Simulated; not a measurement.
Set up this calculation, as the native input.

| Quantity | Value |
| --- | --- |
| Task | relaxation of cell and atoms |
| Functional | PBEsol |
| Dispersion | D4 |
| Potentials or basis | all-electron LAPW, relativistic spinors |
| Basis error allowed | 0.001 eV/atom |
| k mesh | 6 × 6 × 6 |
| Occupations | gaussian, width 0.025 eV |
| Spin | spin-orbit coupling, no magnetisation |

BiSe:

```xyz
2
Lattice="0.0000 3.2263 3.2263 3.2263 0.0000 3.2263 3.2263 3.2263 0.0000" Properties=species:S:1:pos:R:3 pbc="T T T"
Bi    0.0000    0.0000    0.0000
Se    3.2263    3.2263    3.2263
```

Measurements of this composition are mostly on another form, of space group No. 164.

The cell isn't the ideal one: volume scaled by 1.25.

One way to write it, as run:

input.yaml

```yaml
crystal:
  lattice:
    - [0.0, 3.2262659483, 3.2262659483]
    - [3.2262659483, 0.0, 3.2262659483]
    - [3.2262659483, 3.2262659483, 0.0]
  atoms:
    - { symbol: Bi, position_ang: [0.0, 0.0, 0.0] }
    - { symbol: Se, position_ang: [3.2262659483, 3.2262659483, 3.2262659483] }
kpoints:
  mp_grid: { grid: [6, 6, 6] }
scf:
  occupations: { method: gaussian, width: 0.025 }
hamiltonian:
  xc: pbesol
  dispersion: d4
  pseudopotentials: { kind: all_electron, lapw: { basis_error: 0.001 } }
magnetization:
  noncollinear: true
  spin_orbit: true
output:
  forces: true
  stress: true
relax:
  f_tol: 0.02
  max_steps: 60
  cell: {}
```

Potentials or basis: all-electron LAPW, relativistic spinors.

Command:

```console
$ dft run input.yaml --threads 1 --pin off --max-ram 2560MiB --backend cpu --events-out ev --progress --plain --runs-dir out
```

Results of the run:

| Quantity | Value |
| --- | --- |
| Relaxed volume | 27.86 Å³/atom |
| Relaxed cell | a = 4.287 Å, b = 4.287 Å, c = 4.287 Å, α = 60.00°, β = 60.00°, γ = 60.00° |
| Space group after relaxing (to 0.05 Å) | Fm-3m (No. 225) |
| Energy gained by relaxing | 158.6 meV/atom |
| Ionic steps | 6 |
| Pressure after relaxing | 0.0 GPa |

Run time: 2.6 min on 1 thread of Intel(R) Xeon(R) Platinum 8259CL CPU @ 2.50GHz (Skylake/Cascade Lake), on a shared host, peak memory 0.47 GiB.
